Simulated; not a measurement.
## AlAgS$_{2}$: input, output and frames of a trajectory

Level of theory: DFT PBE, scalar-relativistic, plane waves, PAW. The runs took a 420 eV cutoff, a shifted (0.5, 0.5, 0.5 steps) 2×2×2 mesh and Fermi–Dirac smearing (0.16 eV). The mesh is coarse. No spin polarisation.

16 atoms, starting at 1.06 times the perfect crystal's volume (space group P3m1, the cell as given, not relaxed at this level); Langevin thermostat at 1800 K (friction 0.02 fs⁻¹), fixed cell; 20 steps of 1.5 fs. The run is short and not equilibrated.

Self-consistency was reached.

Command:
```bash
dft run input.yaml --threads 4 --pin off --max-ram 5120MiB --backend cpu --events-out ev --progress --plain --runs-dir out
```

Input:
```yaml
crystal:
  lattice:
    - [0.0, 0.0, -6.9741517054]
    - [-3.5686453583, -6.1810750748, 0.0]
    - [-3.5686453583, 6.1810750748, 0.0]
  atoms:
    - { symbol: Al, position: [0.0, 0.0, 0.0] }
    - { symbol: Al, position: [0.0, 0.0, 0.5] }
    - { symbol: Al, position: [0.0, 0.5, 0.0] }
    - { symbol: Al, position: [0.0, 0.5, 0.5] }
    - { symbol: Ag, position: [0.455, 0.3333333333, 0.1666666667] }
    - { symbol: Ag, position: [0.455, 0.3333333333, 0.6666666667] }
    - { symbol: Ag, position: [0.455, 0.8333333333, 0.1666666667] }
    - { symbol: Ag, position: [0.455, 0.8333333333, 0.6666666667] }
    - { symbol: S, position: [0.814, 0.3333333333, 0.1666666667] }
    - { symbol: S, position: [0.814, 0.3333333333, 0.6666666667] }
    - { symbol: S, position: [0.814, 0.8333333333, 0.1666666667] }
    - { symbol: S, position: [0.814, 0.8333333333, 0.6666666667] }
    - { symbol: S, position: [0.186, 0.1666666667, 0.8333333333] }
    - { symbol: S, position: [0.186, 0.1666666667, 0.3333333333] }
    - { symbol: S, position: [0.186, 0.6666666667, 0.8333333333] }
    - { symbol: S, position: [0.186, 0.6666666667, 0.3333333333] }
basis:
  ecutwfc: 420
kpoints:
  mp_grid: { grid: [2, 2, 2], shift: [0.5, 0.5, 0.5] }
hamiltonian:
  xc: pbe
scf:
  occupations: { method: fermi_dirac, width: 0.1551 }
  lower_state_search: "off"
  convergence: { dr2_threshold: 1.0e-07 }
output:
  forces: true
  stress: true
md:
  timestep: 1.5
  n_steps: 20
  ensemble: nvt_langevin
  temperature: 1800.0
  initial_velocities: maxwell_boltzmann
  seed: 57940
  friction: 0.02
```

Output (its end):
```
...
md step    20: t =    30.00 fs T =  1508.1 K  F+E_penalty+E_count = -39738.50654565 eV  E_kin = 3.118995 eV  P_inst = -0.0016 GPa (7 SCF iters)
SCF converged after 7 iterations
Free energy (F): -39738.506546 eV
Harris-Foulkes:  -39738.506546 eV  (|F-HF|=4.94e-9)
Internal energy: -39738.501717 eV  (E = F + TS)
E sigma→0 (E₀):  -39738.504131 eV
Entropy (-TS):   -0.004829 eV (-0.302 meV/atom)
Fermi energy:    8.805031 eV
--- Per-component energies (eV) ---
  E_band       = -1435.400650
  E_kinetic    = 3062.439291
  E_local      = -16353.020683  (includes V_loc(G=0)·N_el)
  E_nonlocal   = 591.478715
  E_hartree    = 7363.163915
  E_xc         = -1674.184469
  E_vxc        = -1753.773454  (∫ρ·V_xc dr)
  E_paw        = -22285.071268  (= ΣΔE_a)
  E_vpaw       = -1708.840960  (= ΣTr[D̂ρ^β])
  E_aug_tail   = 0.001258  (compensation charges beyond the density's cutoff)
  E_ewald      = -10443.308477
  E_smearing   = -0.004829  (= −TS)
  E_closure    = -0.000000  (closes the sum)
  Σ components = -39738.506546   (vs F -39738.506546, Δ=0.00e0)
--- Forces (eV/Å), atoms counted from 1 ---
  atom   1  Al     0.67036812    -0.30657642     0.56590027
  atom   2  Al    -0.16653605    -0.36547977     0.11117792
  atom   3  Al     0.41122366    -0.55607111     0.64066911
  atom   4  Al    -0.08737957     1.06635604     1.47511071
  atom   5  Ag    -0.06244396     0.02891175    -0.30220621
  atom   6  Ag    -0.10991848     0.00105586    -0.75323219
  atom   7  Ag    -0.00791033    -0.05477204    -0.33470576
  atom   8  Ag    -0.40474149     0.17373537    -0.56298631
  atom   9  S      0.12644378    -0.02767797    -1.85748364
  atom  10  S     -0.97776355     0.86502969    -0.09152980
  atom  11  S      1.00348975     0.43246941    -0.30822723
  atom  12  S     -0.87007604     0.52819991    -0.93338658
  atom  13  S     -0.15514869     0.63507372     0.40996799
  atom  14  S      0.04258427    -0.50519717     0.48269343
  atom  15  S     -0.29582021     0.04162262     1.11199542
  atom  16  S      0.88361334    -1.95666336     0.34620638
  max |Σ_I F_I| component: 3.65e-5 eV/Å
--- Stress (GPa, compression-positive) ---
        0.451237      -0.595216       0.601442
       -0.595217      -1.462832       1.345660
        0.601442       1.345658      -2.241676
  P = ⅓ Tr σ = -1.0844 GPa (-10.844 kbar)
--- MD trajectory: 20 steps, t = 0.0 → 30.0 fs ---
  final state: T = 1508.1 K   F+E_penalty+E_count = -39738.50654565 eV   E_kin = 3.118995 eV
```

Frames along the run (Å, eV/Å; dE is the potential energy from the first frame):

```xyz
16
Lattice="0.000 0.000 -6.974 -3.569 -6.181 0.000 -3.569 6.181 0.000" Properties=species:S:1:pos:R:3:forces:R:3 pbc="T T T" time_fs=0.00 dE_eV=0.0000 T_K=1688
Al    0.000    0.000    0.000    0.000    0.001    0.918
Al   -1.784    3.091    0.000    0.000    0.001    0.918
Al   -1.784   -3.091    0.000    0.000    0.001    0.918
Al   -3.569    0.000    0.000    0.000    0.001    0.918
Ag   -1.784   -1.030   -3.173    0.000    0.003   -0.223
Ag   -3.569    2.060   -3.173    0.000    0.003   -0.223
Ag   -3.569   -4.121   -3.173    0.000    0.003   -0.223
Ag   -5.353   -1.030   -3.173    0.000    0.003   -0.223
S    -1.784   -1.030   -5.677    0.000   -0.011    0.048
S    -3.569    2.060   -5.677    0.000   -0.011    0.048
S    -3.569   -4.121   -5.677    0.000   -0.011    0.048
S    -5.353   -1.030   -5.677    0.000   -0.011    0.048
S    -3.569    4.121   -1.297    0.000    0.007   -0.743
S    -1.784    1.030   -1.297    0.000    0.007   -0.743
S    -5.353    1.030   -1.297    0.000    0.007   -0.743
S    -3.569   -2.060   -1.297    0.000    0.007   -0.743
16
Lattice="0.000 0.000 -6.974 -3.569 -6.181 0.000 -3.569 6.181 0.000" Properties=species:S:1:pos:R:3:forces:R:3 pbc="T T T" time_fs=3.00 dE_eV=0.0641 T_K=1510
Al   -0.035   -0.005   -0.010    0.168    0.111    0.953
Al   -1.793    3.118    0.016    0.079   -0.308    0.893
Al   -1.781   -3.069   -0.013   -0.142   -0.242    1.128
Al   -3.561   -0.001   -0.017   -0.127    0.097    1.067
Ag   -1.775   -1.043   -3.158   -0.002    0.013   -0.206
Ag   -3.573    2.066   -3.160   -0.017    0.000   -0.395
Ag   -3.565   -4.108   -3.171    0.008   -0.012   -0.192
Ag   -5.348   -1.035   -3.173    0.008    0.010   -0.257
S    -1.805   -1.014   -5.646    0.113   -0.173   -0.242
S    -3.553    2.033   -5.692   -0.238    0.160    0.205
S    -3.599   -4.126   -5.665    0.250    0.008   -0.286
S    -5.359   -1.054   -5.678   -0.089    0.304    0.051
S    -3.574    4.096   -1.279   -0.043    0.254   -0.868
S    -1.816    1.031   -1.330    0.326    0.052   -0.558
S    -5.329    1.027   -1.332   -0.368    0.052   -0.463
S    -3.583   -2.017   -1.288    0.074   -0.326   -0.828
16
Lattice="0.000 0.000 -6.974 -3.569 -6.181 0.000 -3.569 6.181 0.000" Properties=species:S:1:pos:R:3:forces:R:3 pbc="T T T" time_fs=4.50 dE_eV=0.1359 T_K=1585
Al   -0.056   -0.007   -0.009    0.251    0.165    0.951
Al   -1.798    3.134    0.021    0.112   -0.487    0.880
Al   -1.779   -3.057   -0.017   -0.226   -0.380    1.227
Al   -3.559    0.000   -0.026   -0.171    0.181    1.137
Ag   -1.770   -1.050   -3.149    0.000    0.017   -0.203
Ag   -3.575    2.069   -3.155   -0.027    0.000   -0.468
Ag   -3.562   -4.103   -3.169    0.010   -0.022   -0.188
Ag   -5.346   -1.037   -3.174    0.011    0.015   -0.270
S    -1.818   -1.008   -5.632    0.166   -0.220   -0.350
S    -3.548    2.023   -5.697   -0.326    0.228    0.248
S    -3.614   -4.126   -5.659    0.354    0.003   -0.415
S    -5.360   -1.066   -5.679   -0.148    0.482    0.083
S    -3.582    4.084   -1.269   -0.021    0.395   -0.947
S    -1.826    1.035   -1.342    0.448    0.053   -0.477
S    -5.319    1.029   -1.351   -0.522    0.058   -0.323
S    -3.588   -1.995   -1.284    0.089   -0.489   -0.884
16
Lattice="0.000 0.000 -6.974 -3.569 -6.181 0.000 -3.569 6.181 0.000" Properties=species:S:1:pos:R:3:forces:R:3 pbc="T T T" time_fs=7.50 dE_eV=0.3367 T_K=1398
Al   -0.095   -0.010   -0.003    0.385    0.199    0.932
Al   -1.808    3.170    0.027    0.191   -0.857    0.875
Al   -1.778   -3.034   -0.021   -0.418   -0.664    1.409
Al   -3.554    0.004   -0.044   -0.280    0.372    1.277
Ag   -1.757   -1.067   -3.131    0.009    0.029   -0.215
Ag   -3.578    2.071   -3.144   -0.038    0.007   -0.610
Ag   -3.560   -4.094   -3.164    0.018   -0.044   -0.179
Ag   -5.342   -1.039   -3.175    0.015    0.025   -0.278
S    -1.843   -1.004   -5.609    0.256   -0.290   -0.517
S    -3.532    2.010   -5.700   -0.517    0.309    0.266
S    -3.647   -4.137   -5.646    0.544    0.075   -0.650
S    -5.358   -1.087   -5.676   -0.254    0.831    0.098
S    -3.601    4.054   -1.254    0.057    0.743   -1.084
S    -1.844    1.047   -1.361    0.669    0.013   -0.358
S    -5.301    1.038   -1.390   -0.763    0.038   -0.049
S    -3.601   -1.955   -1.288    0.127   -0.785   -0.916
16
Lattice="0.000 0.000 -6.974 -3.569 -6.181 0.000 -3.569 6.181 0.000" Properties=species:S:1:pos:R:3:forces:R:3 pbc="T T T" time_fs=9.00 dE_eV=0.4440 T_K=1498
Al   -0.112   -0.010   -0.002    0.426    0.206    0.928
Al   -1.815    3.185    0.030    0.236   -0.972    0.875
Al   -1.783   -3.024   -0.020   -0.482   -0.779    1.469
Al   -3.551    0.006   -0.049   -0.326    0.473    1.330
Ag   -1.752   -1.075   -3.121    0.015    0.033   -0.221
Ag   -3.580    2.071   -3.138   -0.041    0.014   -0.681
Ag   -3.560   -4.088   -3.162    0.023   -0.056   -0.175
Ag   -5.340   -1.038   -3.175    0.013    0.031   -0.274
S    -1.855   -1.006   -5.597    0.305   -0.300   -0.620
S    -3.524    2.005   -5.698   -0.610    0.349    0.257
S    -3.664   -4.143   -5.640    0.620    0.107   -0.758
S    -5.353   -1.089   -5.668   -0.323    0.926    0.037
S    -3.612    4.041   -1.250    0.092    0.901   -1.104
S    -1.853    1.057   -1.372    0.768   -0.030   -0.268
S    -5.297    1.044   -1.409   -0.852    0.025    0.089
S    -3.609   -1.933   -1.294    0.135   -0.929   -0.885
16
Lattice="0.000 0.000 -6.974 -3.569 -6.181 0.000 -3.569 6.181 0.000" Properties=species:S:1:pos:R:3:forces:R:3 pbc="T T T" time_fs=12.00 dE_eV=0.6228 T_K=1157
Al   -0.142   -0.011    0.005    0.478    0.213    0.911
Al   -1.827    3.203    0.036    0.286   -1.017    0.890
Al   -1.790   -3.007   -0.018   -0.623   -0.973    1.544
Al   -3.549    0.012   -0.052   -0.367    0.574    1.366
Ag   -1.743   -1.089   -3.101    0.029    0.038   -0.236
Ag   -3.584    2.074   -3.123   -0.051    0.028   -0.818
Ag   -3.561   -4.080   -3.160    0.034   -0.073   -0.181
Ag   -5.335   -1.037   -3.171    0.005    0.047   -0.266
S    -1.870   -1.021   -5.569    0.356   -0.244   -0.868
S    -3.513    1.992   -5.687   -0.727    0.438    0.173
S    -3.695   -4.149   -5.635    0.748    0.136   -0.877
S    -5.340   -1.085   -5.647   -0.453    0.932   -0.206
S    -3.634    4.020   -1.248    0.208    1.137   -1.049
S    -1.869    1.077   -1.398    0.901   -0.129   -0.029
S    -5.294    1.052   -1.439   -0.977    0.021    0.331
S    -3.627   -1.894   -1.319    0.155   -1.127   -0.685
16
Lattice="0.000 0.000 -6.974 -3.569 -6.181 0.000 -3.569 6.181 0.000" Properties=species:S:1:pos:R:3:forces:R:3 pbc="T T T" time_fs=13.50 dE_eV=0.6965 T_K=1277
Al   -0.155   -0.007    0.006    0.507    0.174    0.900
Al   -1.831    3.206    0.037    0.260   -0.959    0.904
Al   -1.797   -3.002   -0.019   -0.663   -1.040    1.573
Al   -3.549    0.012   -0.050   -0.373    0.604    1.360
Ag   -1.739   -1.095   -3.091    0.039    0.039   -0.247
Ag   -3.585    2.076   -3.115   -0.057    0.033   -0.883
Ag   -3.563   -4.076   -3.160    0.039   -0.084   -0.194
Ag   -5.331   -1.035   -3.173   -0.002    0.057   -0.242
S    -1.873   -1.030   -5.555    0.359   -0.218   -0.998
S    -3.507    1.982   -5.685   -0.774    0.507    0.160
S    -3.709   -4.152   -5.637    0.813    0.169   -0.875
S    -5.333   -1.079   -5.635   -0.511    0.861   -0.383
S    -3.648    4.013   -1.249    0.294    1.222   -0.990
S    -1.870    1.088   -1.408    0.897   -0.188    0.065
S    -5.299    1.058   -1.450   -0.993    0.003    0.422
S    -3.638   -1.877   -1.333    0.166   -1.179   -0.572
16
Lattice="0.000 0.000 -6.974 -3.569 -6.181 0.000 -3.569 6.181 0.000" Properties=species:S:1:pos:R:3:forces:R:3 pbc="T T T" time_fs=16.50 dE_eV=0.8358 T_K=1328
Al   -0.179    0.008    0.006    0.568    0.038    0.863
Al   -1.843    3.204    0.046    0.217   -0.782    0.894
Al   -1.814   -3.002   -0.011   -0.620   -1.073    1.532
Al   -3.546    0.005   -0.049   -0.379    0.774    1.419
Ag   -1.730   -1.111   -3.073    0.048    0.035   -0.237
Ag   -3.587    2.081   -3.101   -0.071    0.039   -0.981
Ag   -3.568   -4.070   -3.162    0.052   -0.105   -0.215
Ag   -5.320   -1.034   -3.176   -0.022    0.070   -0.197
S    -1.874   -1.046   -5.522    0.354   -0.184   -1.308
S    -3.499    1.960   -5.682   -0.846    0.619    0.146
S    -3.731   -4.164   -5.640    0.902    0.279   -0.836
S    -5.320   -1.068   -5.612   -0.607    0.692   -0.705
S    -3.672    4.006   -1.257    0.361    1.306   -0.764
S    -1.861    1.119   -1.427    0.811   -0.312    0.248
S    -5.316    1.077   -1.469   -0.971   -0.035    0.585
S    -3.660   -1.839   -1.351    0.203   -1.363   -0.443
16
Lattice="0.000 0.000 -6.974 -3.569 -6.181 0.000 -3.569 6.181 0.000" Properties=species:S:1:pos:R:3:forces:R:3 pbc="T T T" time_fs=18.00 dE_eV=0.8983 T_K=1325
Al   -0.191    0.012    0.005    0.588   -0.024    0.833
Al   -1.850    3.200    0.054    0.208   -0.696    0.852
Al   -1.824   -3.004   -0.003   -0.562   -1.044    1.473
Al   -3.550    0.003   -0.052   -0.358    0.855    1.460
Ag   -1.724   -1.121   -3.066    0.048    0.032   -0.219
Ag   -3.590    2.082   -3.096   -0.079    0.042   -1.010
Ag   -3.570   -4.067   -3.162    0.053   -0.109   -0.235
Ag   -5.315   -1.032   -3.177   -0.034    0.073   -0.187
S    -1.873   -1.052   -5.503    0.333   -0.178   -1.480
S    -3.498    1.948   -5.679   -0.872    0.676    0.127
S    -3.739   -4.171   -5.643    0.923    0.350   -0.799
S    -5.316   -1.061   -5.605   -0.646    0.607   -0.813
S    -3.682    4.005   -1.261    0.351    1.306   -0.618
S    -1.859    1.135   -1.437    0.758   -0.366    0.344
S    -5.331    1.089   -1.480   -0.929   -0.052    0.671
S    -3.670   -1.819   -1.358    0.219   -1.472   -0.400
16
Lattice="0.000 0.000 -6.974 -3.569 -6.181 0.000 -3.569 6.181 0.000" Properties=species:S:1:pos:R:3:forces:R:3 pbc="T T T" time_fs=21.00 dE_eV=0.9963 T_K=1357
Al   -0.222    0.017    0.003    0.644   -0.121    0.744
Al   -1.857    3.197    0.080    0.130   -0.598    0.693
Al   -1.846   -3.011    0.018   -0.408   -0.979    1.308
Al   -3.565    0.005   -0.055   -0.303    0.966    1.495
Ag   -1.710   -1.137   -3.052    0.043    0.030   -0.204
Ag   -3.594    2.084   -3.087   -0.105    0.042   -1.009
Ag   -3.576   -4.058   -3.164    0.051   -0.108   -0.255
Ag   -5.302   -1.027   -3.181   -0.071    0.080   -0.194
S    -1.869   -1.063   -5.477    0.267   -0.162   -1.685
S    -3.497    1.925   -5.668   -0.889    0.786    0.063
S    -3.746   -4.185   -5.644    0.930    0.469   -0.739
S    -5.305   -1.051   -5.596   -0.718    0.503   -0.914
S    -3.702    4.007   -1.263    0.322    1.231   -0.334
S    -1.853    1.163   -1.450    0.626   -0.430    0.503
S    -5.369    1.108   -1.497   -0.808   -0.047    0.810
S    -3.698   -1.779   -1.376    0.289   -1.661   -0.282
16
Lattice="0.000 0.000 -6.974 -3.569 -6.181 0.000 -3.569 6.181 0.000" Properties=species:S:1:pos:R:3:forces:R:3 pbc="T T T" time_fs=22.50 dE_eV=1.0360 T_K=1429
Al   -0.237    0.018    0.007    0.664   -0.191    0.660
Al   -1.857    3.196    0.096    0.064   -0.561    0.579
Al   -1.859   -3.019    0.031   -0.281   -0.916    1.186
Al   -3.574    0.005   -0.055   -0.265    1.018    1.490
Ag   -1.704   -1.144   -3.043    0.035    0.031   -0.206
Ag   -3.595    2.086   -3.083   -0.117    0.038   -0.988
Ag   -3.580   -4.053   -3.164    0.047   -0.106   -0.263
Ag   -5.294   -1.025   -3.186   -0.097    0.085   -0.191
S    -1.868   -1.066   -5.466    0.239   -0.180   -1.741
S    -3.495    1.915   -5.660   -0.907    0.838    0.031
S    -3.750   -4.195   -5.643    0.950    0.546   -0.668
S    -5.299   -1.047   -5.592   -0.761    0.466   -0.938
S    -3.708    4.011   -1.265    0.266    1.165   -0.161
S    -1.849    1.176   -1.451    0.547   -0.459    0.557
S    -5.389    1.119   -1.502   -0.733   -0.039    0.869
S    -3.716   -1.761   -1.385    0.348   -1.734   -0.218
16
Lattice="0.000 0.000 -6.974 -3.569 -6.181 0.000 -3.569 6.181 0.000" Properties=species:S:1:pos:R:3:forces:R:3 pbc="T T T" time_fs=25.50 dE_eV=1.1045 T_K=1674
Al   -0.259    0.017    0.014    0.684   -0.294    0.561
Al   -1.863    3.189    0.122   -0.023   -0.450    0.405
Al   -1.886   -3.040    0.062    0.024   -0.762    0.914
Al   -3.591    0.009   -0.057   -0.198    1.065    1.488
Ag   -1.688   -1.158   -3.024    0.003    0.027   -0.232
Ag   -3.597    2.092   -3.074   -0.129    0.028   -0.909
Ag   -3.589   -4.044   -3.163    0.035   -0.088   -0.291
Ag   -5.279   -1.021   -3.192   -0.187    0.104   -0.266
S    -1.870   -1.081   -5.447    0.210   -0.148   -1.807
S    -3.497    1.899   -5.642   -0.924    0.895   -0.047
S    -3.758   -4.203   -5.643    0.967    0.589   -0.525
S    -5.288   -1.041   -5.585   -0.843    0.418   -0.970
S    -3.709    4.029   -1.262    0.043    0.966    0.138
S    -1.838    1.199   -1.445    0.351   -0.506    0.600
S    -5.427    1.145   -1.512   -0.560    0.012    0.989
S    -3.763   -1.725   -1.405    0.545   -1.856   -0.049
16
Lattice="0.000 0.000 -6.974 -3.569 -6.181 0.000 -3.569 6.181 0.000" Properties=species:S:1:pos:R:3:forces:R:3 pbc="T T T" time_fs=27.00 dE_eV=1.1370 T_K=1627
Al   -0.265    0.014    0.017    0.673   -0.312    0.553
Al   -1.866    3.186    0.136   -0.063   -0.410    0.305
Al   -1.898   -3.051    0.079    0.157   -0.687    0.811
Al   -3.601    0.011   -0.059   -0.153    1.081    1.491
Ag   -1.681   -1.166   -3.014   -0.016    0.025   -0.249
Ag   -3.599    2.095   -3.071   -0.124    0.020   -0.851
Ag   -3.595   -4.038   -3.162    0.023   -0.077   -0.305
Ag   -5.270   -1.018   -3.195   -0.247    0.121   -0.340
S    -1.873   -1.090   -5.436    0.201   -0.115   -1.841
S    -3.497    1.895   -5.633   -0.946    0.885   -0.084
S    -3.764   -4.201   -5.643    0.989    0.551   -0.451
S    -5.287   -1.041   -5.583   -0.870    0.444   -0.959
S    -3.709    4.042   -1.257   -0.049    0.854    0.243
S    -1.833    1.207   -1.436    0.240   -0.510    0.582
S    -5.446    1.163   -1.514   -0.468    0.029    1.036
S    -3.788   -1.708   -1.416    0.654   -1.899    0.058
16
Lattice="0.000 0.000 -6.974 -3.569 -6.181 0.000 -3.569 6.181 0.000" Properties=species:S:1:pos:R:3:forces:R:3 pbc="T T T" time_fs=30.00 dE_eV=1.2153 T_K=1508
Al   -0.281    0.004    0.025    0.670   -0.307    0.566
Al   -1.868    3.185    0.161   -0.167   -0.365    0.111
Al   -1.920   -3.072    0.111    0.411   -0.556    0.641
Al   -3.621    0.018   -0.064   -0.087    1.066    1.475
Ag   -1.665   -1.180   -2.993   -0.062    0.029   -0.302
Ag   -3.604    2.101   -3.065   -0.110    0.001   -0.753
Ag   -3.605   -4.024   -3.159   -0.008   -0.055   -0.335
Ag   -5.253   -1.012   -3.197   -0.405    0.174   -0.563
S    -1.868   -1.112   -5.417    0.126   -0.028   -1.857
S    -3.497    1.888   -5.621   -0.978    0.865   -0.092
S    -3.771   -4.194   -5.640    1.003    0.432   -0.308
S    -5.291   -1.041   -5.579   -0.870    0.528   -0.933
S    -3.713    4.068   -1.246   -0.155    0.635    0.410
S    -1.825    1.219   -1.409    0.043   -0.505    0.483
S    -5.481    1.197   -1.517   -0.296    0.042    1.112
S    -3.836   -1.680   -1.437    0.884   -1.957    0.346
```

Wall-clock times with 16 atoms in the input: PBE single point, 5.3 s; PBE dynamics run, 91 s. They ran on 4 threads (processor not recorded). The times give a sense of scale, and aren't a controlled comparison. The program was a development build.
